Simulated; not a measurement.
NbRh:

```xyz
2
Lattice="2.8420 0.0000 0.0000 0.0000 2.8420 0.0000 0.0000 0.0000 3.8090" Properties=species:S:1:pos:R:3 pbc="T T T"
Rh    1.4210    1.4210    1.9045
Nb    0.0000    0.0000    0.0000
```

A run of the program on this cell left the log below. Logs are shortened: lines on timing, memory, paths and dates and some standing lists are left out, and cuts for length are marked.

```text
Warning: RAYON_NUM_THREADS=2 ignored (pool sized by the plan → 2); use --threads N
Engine: dft, aarch64-unknown-linux-gnu
Pseudopotentials: kind: paw
Pseudopotential: Rh, paw, valence charge 17, recommended cutoff 420 eV (normal), Rh.paw
Pseudopotential: Nb, paw, valence charge 13, recommended cutoff 420 eV (normal), Nb.paw
Functional definition: PBE
  parameter kappa = 0.804
  parameter beta = 0.06672455060314922
  exchange = pbe_x(kappa = kappa, mu = beta*pi^2/3)
  correlation = pbe_c(beta = beta)
Crystal: 2 atoms, lattice volume = 30.765 Å³
Basis set: ecut = 420 eV, 617 PW (Γ), exchange–correlation on 40×40×54 points (8 copies of the dense FFT grid, shifted against one another)
Bands: 19, of which v1, the nominal top of the filled ones, is band 15 counted from 1 (14 counted from 0)
Symmetry: 16 space group operations
Space group: P4/mmm (ITA 123), of the structure as read, at distance tolerance 3.1e-5 Å
k-points: 60 of 567
Non-local potential: Rh, projectors of the file, l = 0: 3, l = 1: 2, l = 2: 2, l = 3: 1
Non-local potential: Nb, projectors of the file, l = 0: 3, l = 1: 2, l = 2: 2, l = 3: 1
PAW form: soft (Blöchl's): semilocal exchange-correlation on the pseudo side does not see the compensation charge
PAW one-centre angular grid: Rh, 590 points (default); XC on 64 Gauss nodes
PAW one-centre angular grid: Nb, 590 points (default); XC on 64 Gauss nodes
Initial density: superposition of atomic densities (neutral atoms: chi_scale 0, normalization atom), corrected by the library's trained network
Initial wavefunctions: pseudopotential atomic-orbital guess
Functional: x = pbe(κ = 0.804, μ = 0.2195149727645171), c = pbe(β = 0.06672455060314922)
SCF iter   1: F=—  HF=-10956.001761 eV  |F-HF|=—  |Δ(HF+E_count)|=         —  Δρ=8.56e-3  dr2=3.33e-2  ethr=1.77e-3  ⟨swp⟩=5.1  Hψ=4788  notcnv=0
preconditioner: auto → none  [insulator: Δε(μ)=0.033 eV  Ē_g=5.300 eV  σ=0.016 eV  W_gap=0.86  n_scr=6 (ndim 8)  ℏωp=25.0 eV  f_vac=0.000  D(μ)=0.68/eV (n_scr^D=2)  ε∞_Penn≈23.3]
SCF iter   2: F=—  HF=-10955.999794 eV  |F-HF|=—  |Δ(HF+E_count)|=   1.97e-3  Δρ=2.73e-3  dr2=3.74e-3  ethr=1.11e-4  ⟨swp⟩=1.9  Hψ=1812  notcnv=0  defer=17
SCF iter   3: F=—  HF=-10955.999460 eV  |F-HF|=—  |Δ(HF+E_count)|=   3.34e-4  Δρ=8.10e-4  dr2=2.94e-4  ethr=1.25e-5  ⟨swp⟩=2.0  Hψ=1347  notcnv=0  defer=17
SCF iter   4: F=—  HF=-10955.999439 eV  |F-HF|=—  |Δ(HF+E_count)|=   2.08e-5  Δρ=1.00e-4  dr2=1.62e-6  ethr=9.81e-7  ⟨swp⟩=1.9  Hψ=1269  notcnv=0  defer=17
SCF iter   5: F=—  HF=-10955.999448 eV  |F-HF|=—  |Δ(HF+E_count)|=   8.64e-6  Δρ=2.07e-5  dr2=4.15e-8  ethr=5.41e-9  ⟨swp⟩=2.1  Hψ=1940  notcnv=0  defer=17
SCF iter   6: F=-10955.999448 eV  HF=-10955.999448 eV  |F-HF|=9.13e-10  |Δ(HF+E_count)|=   1.60e-8  Δρ=2.72e-6  dr2=1.71e-9  ethr=1.38e-10  ⟨swp⟩=5.6  Hψ=6445  notcnv=0
SCF 1 converged in 6 iterations: F = -10955.999448 eV  dr2 = 1.71e-9
  greatest PAW one-centre occupation: 1.000 electrons in one spin orbital (limit 2), on the Rh atom at site 0 (counted from 0), in its partial waves of l = 0
SCF converged after 6 iterations
Free energy (F): -10955.999448 eV
Harris-Foulkes:  -10955.999448 eV  (|F-HF|=9.13e-10)
Internal energy: -10955.999447 eV  (E = F + TS)
E sigma→0 (E₀):  -10955.999447 eV
Entropy (-TS):   -0.000000 eV (-0.000 meV/atom)
Fermi energy:    20.656914 eV
--- Per-component energies (eV) ---
  E_band       = -148.632798
  E_kinetic    = 970.793415
  E_local      = -2367.837745  (includes V_loc(G=0)·N_el)
  E_nonlocal   = 473.320562
  E_hartree    = 823.683875
  E_xc         = -398.996543
  E_vxc        = -493.599774  (∫ρ·V_xc dr)
  E_paw        = -6660.158145  (= ΣΔE_a)
  E_vpaw       = -378.677159  (= ΣTr[D̂ρ^β])
  E_aug_tail   = 0.000870  (compensation charges beyond the density's cutoff)
  E_ewald      = -3796.805736
  E_smearing   = -0.000000  (= −TS)
  E_closure    = 0.000000  (closes the sum)
  Σ components = -10955.999448   (vs F -10955.999448, Δ=0.00e0)
--- Forces (eV/Å), atoms counted from 1 ---
  atom   1  Rh     0.00000000    -0.00000000     0.00000000
  atom   2  Nb    -0.00000000    -0.00000000     0.00000000
  max |Σ_I F_I| component: 4.24e-29 eV/Å
--- Stress (GPa, compression-positive) ---
        5.879237       0.000000       0.000000
        0.000000       5.879237       0.000000
        0.000000       0.000000       9.988696
  P = ⅓ Tr σ = 7.2491 GPa (72.491 kbar)
--- Band table (eV; the first three rows and the last of 60) ---
  k-point 0: bands = ["-57.8050", "-34.1658", "-25.7573", "-25.5720", "-25.5720", "-10.2460", "-9.7185", "-9.7185", "13.5977", "15.1689", "15.6493", "18.4040", "18.4040", "19.7339", "19.9590", "21.8783", "24.8352", "24.8352", "25.0783"]
  k-point 1: bands = ["-57.8049", "-34.1667", "-25.7549", "-25.5717", "-25.5717", "-10.2653", "-9.7199", "-9.7199", "13.8973", "15.3464", "15.7694", "18.5121", "18.5121", "19.4915", "19.9891", "21.5546", "24.3672", "24.3672", "24.4446"]
  k-point 2: bands = ["-57.8048", "-34.1686", "-25.7496", "-25.5712", "-25.5712", "-10.3083", "-9.7230", "-9.7230", "14.7149", "15.7988", "16.0996", "18.7950", "18.7950", "18.9020", "20.0591", "20.6074", "23.0743", "23.4293", "23.4293"]
  k-point 59: bands = ["-57.7686", "-33.9445", "-25.7675", "-25.7669", "-25.7139", "-10.5568", "-10.5561", "-10.1087", "16.5419", "16.9617", "17.2889", "17.4084", "18.8468", "18.9435", "19.6650", "21.2582", "23.4742", "26.1070", "29.1941"]
```

What input gives this log?

Single point with PBE, no spin polarisation. The files as run (others can give the same):

input.yaml
```yaml
crystal:
  lattice:
    - [2.842, 0.0, 0.0]
    - [0.0, 2.842, 0.0]
    - [0.0, 0.0, 3.809]
  atoms:
    - { symbol: Rh, position: [0.5, 0.5, 0.5] }
    - { symbol: Nb, position: [0.0, 0.0, 0.0] }
hamiltonian:
  xc: pbe
  pseudopotentials: { kind: paw }
kpoints:
  mp_grid: { grid: [9, 9, 7] }
scf:
  occupations: { method: gaussian, width: 0.016 }
output:
  forces: true
  stress: true
  eigenvalues: true
  write_density: true
  write_potential: true
  elf: true
  volumetric_format: npy
```

Potentials or basis: built-in PAW.
Command:
```sh
$ dft run input.yaml --threads 2 --pin off --max-ram 5632MiB --backend cpu --events-out ev --progress --plain --runs-dir out
```

Time and hardware: a run of the PBE single point behind this (2 atoms in its input) took 1.3 s (wall time) on 2 threads of Arm Neoverse V1, with a peak memory of 0.32 GiB. The host was shared, so the time is rough. The program was a development build.
